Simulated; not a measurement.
SiC with Mn replacing Si, one structure, two calculations

Cell: a supercell of SiC (zinc blende type, F-43m) built from a COD entry, with the ions relaxed around the defect (PBE).

Space group F-43m (No. 216); a = 13.0740 Å.

```csv
site,Wyckoff,site symmetry,x,y,z
Mn,4a,-43m,0.0000,0.0000,0.0000
Si2,48h,..m,0.1668,0.0007,0.1668
Si5,16e,.3m,0.3334,0.8334,0.1666
Si9,16e,.3m,0.6666,0.6666,0.3334
Si15,24f,2.mm,0.5000,0.6666,0.5000
C28,16e,.3m,0.0856,0.9144,0.0856
C29,24g,2.mm,0.2500,0.9167,0.2500
C33,48h,..m,0.5834,0.7498,0.4166
C41,16e,.3m,0.4166,0.5834,0.4166
C54,4c,-43m,0.7500,0.2500,0.7500
```

One atom of each set is listed; the run and its k-mesh use a cell of 54 atoms with edges of 9.24, 9.24, 9.24 Å.

First run. All values are calculated (DFT, PBE, plane waves and PAW, scalar-relativistic, collinear spin, 420 eV cutoff, Γ-centred 3×3×3 k-points, Fermi–Dirac smearing 0.01 eV), not measured. Start moments as typed (μB): 3 on each Mn, none on the rest.

| site | V_zz (10²¹ V/m²) | η | m (μB) |
| --- | --- | --- | --- |
| Mn | 0.00 | – | 2.24 |
| Si2 | 0.57 | 0.24 | 0.01 |
| Si9 | 0.029 | 0.00 | 0.00 |
| Si15 | 0.053 | 0.53 | 0.00 |
| C28 | 0.24 | 0.00 | -0.03 |
| C29 | 0.19 | 0.45 | 0.00 |
| C33 | -0.050 | 0.55 | 0.00 |
| C41 | -0.021 | 0.00 | 0.00 |

Second run. The same atoms and settings, except that a Hubbard term is added (U = 3.9 eV on Mn d).

Question: What does the second run give?

Answer: 

```
site    V_zz     η  change of V_zz  m (μB)
  Mn    0.00     –            0.00    2.96
 Si2    0.45  0.53           -0.12    0.00
 Si9   0.050  0.00           +0.02    0.00
Si15   0.042  0.37           -0.01    0.00
 C28    0.35  0.00           +0.11   -0.12
 C29    0.17  0.52           -0.02   -0.02
 C33  -0.056  0.30           -0.01    0.00
 C41  -0.017  0.00            0.00    0.00
```

The largest change of V_zz is on Si2, from 0.57 to 0.45. Where |V_zz| stays above 0.1, η moves most on Si2, from 0.24 to 0.53. Other sites with |V_zz| of 0.02 or less aren't listed. The absolute magnetisation of the cell goes from 3.4 to 4.6 μB.

The defect repeats with the cell of 54 atoms, so it feels its images: sites between two images don't show the values beside a lone defect, and zeros or small values of η there can come from the images' arrangement. The relaxation keeps the site symmetry -43m of the start, so the impurity can't leave its site; a distortion that would localise the partly filled state isn't explored. The defect cell has no gap above 0.1 eV on its mesh, so the values can hang on the smearing and the k-mesh.

Timing: of two timed runs behind this (inputs of 54 atoms), the shorter took 78 s of wall time and the longer 2.6 min, on 4 threads of Arm Neoverse V1 or Arm Neoverse V2. Launch command: `dft run input.yaml --threads 4 --pin off --max-ram 8192MiB --backend cpu --events-out ev --progress --plain --runs-dir out`. The hosts were shared with other jobs. The program was a development build.
